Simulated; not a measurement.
## Ti$_{3}$AlN (Pm-3m): electronic heat capacity and spin susceptibility from the density of states

Computed with DFT PBE, scalar-relativistic, plane waves, PAW.

Plane waves to 420 eV, a k mesh through Γ of 10×10×10 on the computed 5-atom cell and Gaussian smearing (0.10 eV); no spin polarisation.

Relaxed cell: Pm-3m, a = 4.127 Å, b = 4.127 Å, c = 4.127 Å, α = 90.00°, β = 90.00°, γ = 90.00°, 5 atoms in the primitive cell. Whether it is the stable form of this composition wasn't checked.

The density of states at the Fermi level is 2.841 states/eV in the cell of 5 atoms (1 formula unit; both spins, tetrahedra on a 15×15×15 mesh).

Problem. What Sommerfeld coefficient and Pauli susceptibility does this give?

Solution. Per formula unit N(E_F) = 2.841 states/eV. γ = (π²/3) k_B² N(E_F) N_A = 2.357 mJ/(mol K²) per state/eV, so γ = 6.7 mJ/(mol K²), a mole of formula units. χ_P = μ_B² N(E_F) N_A = 3.23×10⁻⁵ emu/mol per state/eV gives 9.2×10⁻⁵ emu/mol. This is the bare band result: a measured γ of the same phase is as a rule larger by a factor 1 + λ from phonons and spin fluctuations, the spin part of χ is larger by the Stoner factor, and a measured χ also holds orbital and core terms. N(E_F) at one energy is sensitive to the mesh where the density of states has sharp peaks.

A ferromagnetic start lost its moments in a first run, so spin was left out; other magnetic orders weren't tried.

A run of the PBE single point behind this (5 atoms in its input) needed 1.7 min of wall time on one thread of Intel Xeon Platinum 8259CL (Skylake/Cascade Lake). The command was `dft run input.yaml --threads 1 --pin off --max-ram 2560MiB --backend cpu --events-out ev --progress --plain --runs-dir out`. The host was shared with other jobs. The program was a development build.
